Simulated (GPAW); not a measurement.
Write an ASE script for GPAW 26.7.0 that does the following.

```
Task                : dielectric tensor
Functional          : PBE
Potentials or basis : GPAW PAW data sets (gpaw-data 1.2.1)
Cutoff              : 500 eV
Basis               : pw
k mesh              : 7 × 7 × 7
Occupations         : fermi-dirac, width 0.001 eV
Spin                : no spin polarisation
Hubbard terms       : Cu d U = 2.0 eV
Response ecut       : 80 eV
Maxiter             : 150
Response k mesh     : 15 × 15 × 15
Response bands      : 29
Kernels             : ["RPA"]
Coarser k mesh      : 15 × 15 × 15
```

The system is CuCl.

```xyz
2
Lattice="1.9172 1.1069 3.0686 -1.9172 1.1069 3.0686 0.0000 -2.2137 3.0686" Properties=species:S:1:pos:R:3 pbc="T T T"
Cu    0.0000    0.0000    9.0887
Cl    0.0000    0.0000    2.2619
```

The cell is a database's computed one.

These files were run (other wordings do the same):

run.py

```python
import numpy as np
from ase import Atoms
from ase.dft.bandgap import bandgap
from ase.io import write
from gpaw import GPAW, PW
from gpaw.response.df import DielectricFunction

atoms = Atoms(['Cu', 'Cl'],
              cell=[[1.9171589926, 1.1068722605, 3.0685595079],
                    [-1.9171589926, 1.1068722605, 3.0685595079],
                    [0.0, -2.2137445209, 3.0685595079]],
              scaled_positions=[[0.987294, 0.987294, 0.987294],
                                [0.245706, 0.245706, 0.245706]],
              pbc=True)

calc = GPAW(mode=PW(500),
            xc='PBE',
            kpts={'size': (7, 7, 7), 'gamma': True},
            occupations={'name': 'fermi-dirac', 'width': 0.001},
            setups={'Cu': ':d,2.0'},
            nbands=19,
            convergence={'density': 1e-06},
            maxiter=150,
            txt='gpaw.txt')
atoms.calc = calc
energy = atoms.get_potential_energy()
calc.write('gs.gpw')
write('result.traj', atoms)
print(f'Energy: {energy:.6f} eV')
print('Fermi level:', round(calc.get_fermi_level(), 4), 'eV')
print(f'Gap: {bandgap(calc)[0]:.4f} eV, direct: {bandgap(calc, direct=True)[0]:.4f} eV')

for size in [(15, 15, 15)]:
    name = 'x'.join(str(n) for n in size)
    dense = calc.fixed_density(kpts={'size': size, 'gamma': True},
                               nbands=35, convergence={'bands': 29, 'eigenstates': 1e-7},
                               update_fermi_level=True, txt=f'dense-{name}.txt')
    dense.write(f'{name}.gpw', mode='all')
    df = DielectricFunction(f'{name}.gpw', frequencies=np.array([0.0]), hilbert=False, eta=0.001,
                            ecut=80, nbands=29, intraband=False, txt=f'df-{name}.txt')
    for xc in ['RPA']:
        for direction in ['x', 'y', 'z', [0, 1, 1], [1, 0, 1], [1, 1, 0]]:
            e0, e = df.get_macroscopic_dielectric_constant(xc=xc, direction=direction)
            print(f'{name} {xc} {direction}: {e0:.4f} without, {e:.4f} with local fields')
```

Potentials or basis: GPAW PAW data sets (gpaw-data 1.2.1), pw.

Launch:

```sh
$ OMP_NUM_THREADS=1 python run.py
```

Results of the run:

```json
{
 "Band gap on the k mesh": "0.96 eV, direct",
 "Electronic dielectric tensor (diagonal)": "4.44, 4.44, 4.19"
}
```

Caveat: the long-wavelength limit can be off by several per cent where d states take part; response on these states lacks terms of the Hamiltonian; an odd mesh through Γ misses points on the zone boundary, where band edges often lie.

Wall time 4.8 min on 1 thread of Intel(R) Xeon(R) Processor @ 2.50GHz (Skylake/Cascade Lake) (shared host), peak memory 0.57 GiB.
